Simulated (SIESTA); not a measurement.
ErCuGe:

```
Er Ge Cu
1.0
     4.21531    0.00000    0.00000
    -2.10766    3.65057    0.00000
     0.00000    0.00000    3.66923
Er Ge Cu
1 1 1
Cartesian
  0.0000 0.0000 0.0000
  2.1077 1.2169 1.8346
  0.0000 2.4337 1.8346
```

The cell comes from a database or a generator and needn't be the stable form of this composition.

```yaml
Program: SIESTA 5.4.2
Task: single point
Functional: PBEsol
Potentials_or_basis: PseudoDojo 0.4 standard with PseudoDojo 3+ lanthanides (4f in the core) (PBE and PBEsol files)
Basis: DZP (energy shift 0.003 Ry; two zetas on semicore shells)
Grid_cutoff: 800 Ry
Energy_shift: 0.003 Ry
k_mesh: 7 × 7 × 7
Occupations: fermi-dirac, width 0.05 eV
Spin: collinear spin, ferromagnetic start
Starting_moments: "[3.0, 0.0, 0.6] μB"
```

On this cell: pressure -4.5 GPa; largest force under 0.003 eV/Å; net moment 0.00 μB per cell; band gap on the k mesh none (metal or under the smearing width).

The same run follows on a disturbed copy (atoms moved at random, drawn with an rms of 0.05 Å):

```
Er Ge Cu
1.0
     4.21531    0.00000    0.00000
    -2.10766    3.65057    0.00000
     0.00000    0.00000    3.66923
Er Ge Cu
1 1 1
Direct
  0.99929 0.99806 0.99209
  0.67334 0.34113 0.50545
  0.33695 0.68295 0.50509
```

Q: What does the disturbed cell give?

A: The energy (extrapolated to zero smearing) moves by +5.6 meV/atom; pressure -4.3 GPa; largest force 0.379 eV/Å; net moment 0.00 μB per cell; band gap on the k mesh none (metal or under the smearing width).

Forces on the atoms (eV/Å):
```
Er  -0.006  0.242  0.204
Ge  -0.193  0.064 -0.106
Cu   0.199 -0.307 -0.100
```

Stress tensor (GPa, compression positive):
```
-5.17  0.27 -0.02
 0.27 -4.01  0.13
-0.02  0.13 -3.85
```

Caveats: the magnetic or orbital state may not be the lowest; the potentials were made for another functional, which shifts forces and pressure; short orbitals over semicore shells can move pressures by several GPa; spin-orbit coupling is left out, which moves the levels of the heavy elements; the 4f electrons are frozen in the core as for a trivalent ion, so they carry no moment and show no levels; the basis of atomic orbitals isn't converged, which shifts pressures, moduli and gaps.

Run times: of two timed runs behind this (PBEsol single point; inputs of 3 atoms), the shorter needed 4.7 min of wall time and the longer 4.9 min, on one thread of Arm Neoverse V1. Launch command of the longer: `siesta < ErCuGe.fdf > ErCuGe.out 2>&1`. The hosts were shared with other jobs.
